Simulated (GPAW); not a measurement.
# LiCl (Fm-3m) in GPAW: notebook, part 2 of 2

GPAW 26.7.0. The steps go on from the part before.

**3. Equation of state, PBE**

Contents of run.py:

```python
import spglib
from ase import Atoms
from ase.eos import EquationOfState
from ase.io import Trajectory, read
from ase.units import GPa
from gpaw import GPAW, PW, setup_paths

setup_paths.insert(0, '.')

atoms = read('LiCl.cif')
cell, positions, numbers = spglib.find_primitive(
    (atoms.cell[:], atoms.get_scaled_positions(), atoms.numbers), symprec=1e-4)
atoms = Atoms(numbers, cell=cell, scaled_positions=positions, pbc=True)

traj = Trajectory('eos.traj', 'w')
volumes, energies = [], []
for x in [0.94, 0.96, 0.98, 1.0, 1.02, 1.04, 1.06]:
    a = atoms.copy()
    a.set_cell(atoms.cell * x**(1 / 3), scale_atoms=True)
    calc = GPAW(mode=PW(800),
                xc='PBE',
                kpts={'size': (7, 7, 7), 'gamma': True},
                occupations={'name': 'fermi-dirac', 'width': 0.05},
                nbands=11,
                convergence={'density': 1e-05, 'energy': 1e-05},
                maxiter=150,
                txt=f'eos-{x:.2f}.txt')
    a.calc = calc
    energies.append(a.get_potential_energy(force_consistent=True))
    volumes.append(a.get_volume())
    p = -a.get_stress()[:3].mean() / GPa
    calc.write(f'eos-{x:.2f}.gpw')
    traj.write(a)
    print(f'{x:.2f} {volumes[-1]:10.4f} A^3 {energies[-1]:14.6f} eV {p:9.3f} GPa', flush=True)

v0, e0, B = EquationOfState(volumes, energies, eos='birchmurnaghan').fit()
print(f'V0 = {v0:.4f} A^3, E0 = {e0:.6f} eV, B0 = {B / GPa:.2f} GPa')
```

Contents of LiCl.cif:

```cif
data_LiCl
_cell_length_a 5.12954000
_cell_length_b 5.12954000
_cell_length_c 5.12954000
_cell_angle_alpha 90.00000000
_cell_angle_beta 90.00000000
_cell_angle_gamma 90.00000000
_space_group_name_H-M_alt 'Fm-3m'
_space_group_name_Hall '-F 4 2 3'
_space_group_IT_number 225
loop_
_space_group_symop_operation_xyz
'x,y,z'
'-x,-y,-z'
'-y,x,z'
'y,-x,-z'
'-x,-y,z'
'x,y,-z'
'y,-x,z'
'-y,x,-z'
'x,-y,-z'
'-x,y,z'
'-y,-x,-z'
'y,x,z'
'-x,y,-z'
'x,-y,z'
'y,x,-z'
'-y,-x,z'
'z,x,y'
'-z,-x,-y'
'z,-y,x'
'-z,y,-x'
'z,-x,-y'
'-z,x,y'
'z,y,-x'
'-z,-y,x'
'-z,x,-y'
'z,-x,y'
'-z,-y,-x'
'z,y,x'
'-z,-x,y'
'z,x,-y'
'-z,y,x'
'z,-y,-x'
'y,z,x'
'-y,-z,-x'
'x,z,-y'
'-x,-z,y'
'-y,z,-x'
'y,-z,x'
'-x,z,y'
'x,-z,-y'
'-y,-z,x'
'y,z,-x'
'-x,-z,-y'
'x,z,y'
'y,-z,-x'
'-y,z,x'
'x,-z,y'
'-x,z,-y'
'x,y+1/2,z+1/2'
'-x,-y+1/2,-z+1/2'
'-y,x+1/2,z+1/2'
[... 62 lines left out ...]
'-z+1/2,-x,-y+1/2'
'z+1/2,-y,x+1/2'
'-z+1/2,y,-x+1/2'
'z+1/2,-x,-y+1/2'
'-z+1/2,x,y+1/2'
'z+1/2,y,-x+1/2'
'-z+1/2,-y,x+1/2'
'-z+1/2,x,-y+1/2'
'z+1/2,-x,y+1/2'
'-z+1/2,-y,-x+1/2'
'z+1/2,y,x+1/2'
'-z+1/2,-x,y+1/2'
'z+1/2,x,-y+1/2'
'-z+1/2,y,x+1/2'
'z+1/2,-y,-x+1/2'
'y+1/2,z,x+1/2'
'-y+1/2,-z,-x+1/2'
'x+1/2,z,-y+1/2'
'-x+1/2,-z,y+1/2'
'-y+1/2,z,-x+1/2'
'y+1/2,-z,x+1/2'
'-x+1/2,z,y+1/2'
'x+1/2,-z,-y+1/2'
'-y+1/2,-z,x+1/2'
'y+1/2,z,-x+1/2'
'-x+1/2,-z,-y+1/2'
'x+1/2,z,y+1/2'
'y+1/2,-z,-x+1/2'
'-y+1/2,z,x+1/2'
'x+1/2,-z,y+1/2'
'-x+1/2,z,-y+1/2'
'x+1/2,y+1/2,z'
'-x+1/2,-y+1/2,-z'
'-y+1/2,x+1/2,z'
'y+1/2,-x+1/2,-z'
'-x+1/2,-y+1/2,z'
'x+1/2,y+1/2,-z'
'y+1/2,-x+1/2,z'
'-y+1/2,x+1/2,-z'
'x+1/2,-y+1/2,-z'
'-x+1/2,y+1/2,z'
'-y+1/2,-x+1/2,-z'
'y+1/2,x+1/2,z'
'-x+1/2,y+1/2,-z'
'x+1/2,-y+1/2,z'
'y+1/2,x+1/2,-z'
'-y+1/2,-x+1/2,z'
'z+1/2,x+1/2,y'
'-z+1/2,-x+1/2,-y'
'z+1/2,-y+1/2,x'
'-z+1/2,y+1/2,-x'
'z+1/2,-x+1/2,-y'
'-z+1/2,x+1/2,y'
'z+1/2,y+1/2,-x'
'-z+1/2,-y+1/2,x'
'-z+1/2,x+1/2,-y'
'z+1/2,-x+1/2,y'
'-z+1/2,-y+1/2,-x'
'z+1/2,y+1/2,x'
'-z+1/2,-x+1/2,y'
'z+1/2,x+1/2,-y'
'-z+1/2,y+1/2,x'
'z+1/2,-y+1/2,-x'
'y+1/2,z+1/2,x'
'-y+1/2,-z+1/2,-x'
'x+1/2,z+1/2,-y'
'-x+1/2,-z+1/2,y'
'-y+1/2,z+1/2,-x'
'y+1/2,-z+1/2,x'
'-x+1/2,z+1/2,y'
'x+1/2,-z+1/2,-y'
'-y+1/2,-z+1/2,x'
'y+1/2,z+1/2,-x'
'-x+1/2,-z+1/2,-y'
'x+1/2,z+1/2,y'
'y+1/2,-z+1/2,-x'
'-y+1/2,z+1/2,x'
'x+1/2,-z+1/2,y'
'-x+1/2,z+1/2,-y'
loop_
_atom_site_label
_atom_site_type_symbol
_atom_site_symmetry_multiplicity
_atom_site_Wyckoff_symbol
_atom_site_fract_x
_atom_site_fract_y
_atom_site_fract_z
_atom_site_occupancy
Cl1 Cl 4 b 0.5000000000 0.0000000000 0.0000000000 1
Li1 Li 4 a 0.0000000000 0.0000000000 0.0000000000 1
```

Potentials or basis: PAW data sets generated in the run's folder for this functional, pw.

Run with:

```sh
$ gpaw-setup -f PBE Cl Li
$ OMP_NUM_THREADS=1 python run.py
```

Wall time 41 s (1 thread of Intel Xeon at 2.60GHz (Ice Lake), shared host); peak memory 0.22 GiB.

The run converged. Its results:

```yaml
Equilibrium_volume: 17.12 Å³/atom
Bulk_modulus: 32 GPa
Pressure_derivative_of_the_bulk_modulus: 4.2
```

Energy against volume, from the lowest point:
```csv
volume (Å³/atom),energy (meV/atom)
15.859,10.49
16.196,5.39
16.534,2.06
16.871,0.31
17.209,0.00
17.546,0.98
17.883,3.13
```

**4. Band structure, LDA**

Contents of run.py:

```python
from ase import Atoms
from ase.dft.bandgap import bandgap
from ase.io import write
from ase.units import GPa
from gpaw import GPAW, PW, setup_paths

setup_paths.insert(0, '.')

atoms = Atoms(['Cl', 'Li'],
              cell=[[0.0, 2.56477, 2.56477],
                    [2.56477, 0.0, 2.56477],
                    [2.56477, 2.56477, 0.0]],
              scaled_positions=[[0.5, 0.5, 0.5],
                                [0.0, 0.0, 0.0]],
              pbc=True)

calc = GPAW(mode=PW(800),
            xc='LDA',
            kpts={'size': (7, 7, 7), 'gamma': True},
            occupations={'name': 'fermi-dirac', 'width': 0.05},
            setups={'Cl': 'jth', 'Li': 'jth'},
            nbands=-7,
            convergence={'density': 1e-05, 'energy': 1e-05},
            maxiter=150,
            txt='gpaw.txt')
atoms.calc = calc
energy = atoms.get_potential_energy()
forces = atoms.get_forces()
stress = atoms.get_stress()
calc.write('gs.gpw')
write('result.traj', atoms)
print(f'Energy: {energy:.6f} eV')
print('Forces (eV/A):')
print(forces.round(4))
print('Stress (GPa):', (stress / GPa).round(3))
print('Fermi level:', round(calc.get_fermi_level(), 4), 'eV')
print(f'Gap: {bandgap(calc)[0]:.4f} eV, direct: {bandgap(calc, direct=True)[0]:.4f} eV')

path = atoms.cell.bandpath('GXWKGLUWLK,UX', npoints=60, eps=1e-4)
bs_calc = calc.fixed_density(kpts=path, symmetry='off', nbands=-16,
                             convergence={'bands': 'CBM+6.0', 'eigenstates': 1e-6}, txt='bands.txt')
bs = bs_calc.band_structure()
bs.write('bs.json')
print(f'Gap on the path: {bandgap(bs_calc)[0]:.4f} eV')
```

Potentials or basis: JTH PAW 2.0, LDA, pw.

Run with:

```sh
$ OMP_NUM_THREADS=1 python run.py
```

Run time: 24 s. Hardware: 1 thread of Intel Xeon at 2.60GHz (Ice Lake), shared host; peak memory 0.22 GiB.

Results (log left out):

| Quantity | Value |
| --- | --- |
| Free energy | -8.1492 eV |
| Pressure | -3.0 GPa |
| Band gap on the k mesh | 5.99 eV, direct |
| Band gap along the path | 5.99 eV, indirect (least direct gap 5.99 eV) |

Levels at the corners of the path, in eV from the valence-band top:
```csv
point,band 3,band 4,band 5,band 6,band 7,band 8
Γ,-0.01,-0.01,-0.01,5.99,11.60,11.60
X,-3.00,-1.14,-1.14,7.58,7.97,12.10
W,-2.20,-2.20,-1.09,9.27,9.77,10.12
K,-2.57,-1.84,-0.86,7.76,9.64,11.12
Γ,-0.01,-0.01,-0.01,5.99,11.60,11.60
L,-2.90,-0.26,-0.26,6.40,9.15,9.15
U,-2.57,-1.84,-0.86,7.76,9.64,11.12
W,-2.20,-2.20,-1.09,9.27,9.77,10.12
L,-2.90,-0.26,-0.26,6.40,9.15,9.15
K,-2.57,-1.84,-0.86,7.76,9.64,11.12
U,-2.57,-1.84,-0.86,7.76,9.64,11.12
X,-3.00,-1.14,-1.14,7.58,7.97,12.10
```

Caveat: the program truncates these outside data sets.

**5. Equation of state, SCAN+D3(BJ)**

Contents of run.py:

```python
from ase.calculators.mixing import SumCalculator
from ase.eos import EquationOfState
from ase.io import Trajectory, read
from ase.units import GPa
from dftd3.ase import DFTD3
from gpaw import GPAW, PW

atoms = read('LiCl.xyz')

traj = Trajectory('eos.traj', 'w')
volumes, energies = [], []
for x in [0.94, 0.96, 0.98, 1.0, 1.02, 1.04, 1.06]:
    a = atoms.copy()
    a.set_cell(atoms.cell * x**(1 / 3), scale_atoms=True)
    calc = GPAW(mode=PW(800),
                xc='MGGA_X_SCAN+MGGA_C_SCAN',
                kpts={'size': (7, 7, 7), 'gamma': True},
                occupations={'name': 'fermi-dirac', 'width': 0.05},
                nbands=11,
                convergence={'density': 1e-05, 'energy': 1e-05},
                maxiter=150,
                txt=f'eos-{x:.2f}.txt')
    a.calc = SumCalculator([calc, DFTD3(method='scan', damping='d3bj')])
    energies.append(a.get_potential_energy())
    volumes.append(a.get_volume())
    p = -a.get_stress()[:3].mean() / GPa
    calc.write(f'eos-{x:.2f}.gpw')
    traj.write(a)
    print(f'{x:.2f} {volumes[-1]:10.4f} A^3 {energies[-1]:14.6f} eV {p:9.3f} GPa', flush=True)

v0, e0, B = EquationOfState(volumes, energies, eos='birchmurnaghan').fit()
print(f'V0 = {v0:.4f} A^3, E0 = {e0:.6f} eV, B0 = {B / GPa:.2f} GPa')
```

Contents of LiCl.xyz:

```xyz
2
Lattice="0.0000000000 2.5647700000 2.5647700000 2.5647700000 0.0000000000 2.5647700000 2.5647700000 2.5647700000 0.0000000000" Properties=species:S:1:pos:R:3 pbc="T T T"
Cl     2.5647700000      2.5647700000      2.5647700000
Li     0.0000000000      0.0000000000      0.0000000000
```

Potentials or basis: GPAW PAW data sets (gpaw-data 1.2.1), pw.

Run with:

```sh
$ OMP_NUM_THREADS=1 python run.py
```

Run time: 3.3 min. Hardware: 1 thread of Intel Xeon at 2.60GHz (Ice Lake), shared host; peak memory 0.38 GiB.

It converged, with:

| Quantity | Value |
| --- | --- |
| Equilibrium volume | 16.42 Å³/atom (rough: see the caveat) |
| Bulk modulus | 38 GPa (rough) |

Energy against volume, from the lowest point:
```tsv
volume (Å³/atom)	energy (meV/atom)
15.859	2.35
16.196	0.39
16.534	0.00
16.871	1.41
17.209	4.06
17.546	8.15
17.883	13.19
```

Caveat: the PAW data sets were made with another functional, which shifts forces and pressure a little.

**6. Equation of state, r2SCAN**

Edit run.py of step 5 so:

```diff
@@ -1,9 +1,14 @@
-from ase.calculators.mixing import SumCalculator
+from ase import Atoms
 from ase.eos import EquationOfState
-from ase.io import Trajectory, read
+from ase.io import Trajectory
 from ase.units import GPa
-from dftd3.ase import DFTD3
 from gpaw import GPAW, PW
 
-atoms = read('LiCl.xyz')
+atoms = Atoms(['Cl', 'Li'],
+              cell=[[0.0, 2.56477, 2.56477],
+                    [2.56477, 0.0, 2.56477],
+                    [2.56477, 2.56477, 0.0]],
+              scaled_positions=[[0.5, 0.5, 0.5],
+                                [0.0, 0.0, 0.0]],
+              pbc=True)
 
@@ -15,3 +20,3 @@
     calc = GPAW(mode=PW(800),
-                xc='MGGA_X_SCAN+MGGA_C_SCAN',
+                xc='MGGA_X_R2SCAN+MGGA_C_R2SCAN',
                 kpts={'size': (7, 7, 7), 'gamma': True},
@@ -22,4 +27,4 @@
                 txt=f'eos-{x:.2f}.txt')
-    a.calc = SumCalculator([calc, DFTD3(method='scan', damping='d3bj')])
-    energies.append(a.get_potential_energy())
+    a.calc = calc
+    energies.append(a.get_potential_energy(force_consistent=True))
     volumes.append(a.get_volume())
```

Potentials or basis: GPAW PAW data sets (gpaw-data 1.2.1), pw.

Run with:

```sh
$ OMP_NUM_THREADS=1 python run.py
```

Wall time 3 min (1 thread of Intel Xeon at 2.60GHz (Ice Lake), shared host); peak memory 0.37 GiB.

The run converged. Its results:

```yaml
Equilibrium_volume: "16.92 Å³/atom (rough: see the caveat)"
Bulk_modulus: 35 GPa (rough)
```

Energy against volume, from the lowest point:
```tsv
volume (Å³/atom)	energy (meV/atom)
15.859	8.08
16.196	3.60
16.534	0.98
16.871	0.00
17.209	0.53
17.546	2.39
17.883	5.47
```

Caveat: the PAW data sets were made with another functional, which shifts forces and pressure a little.
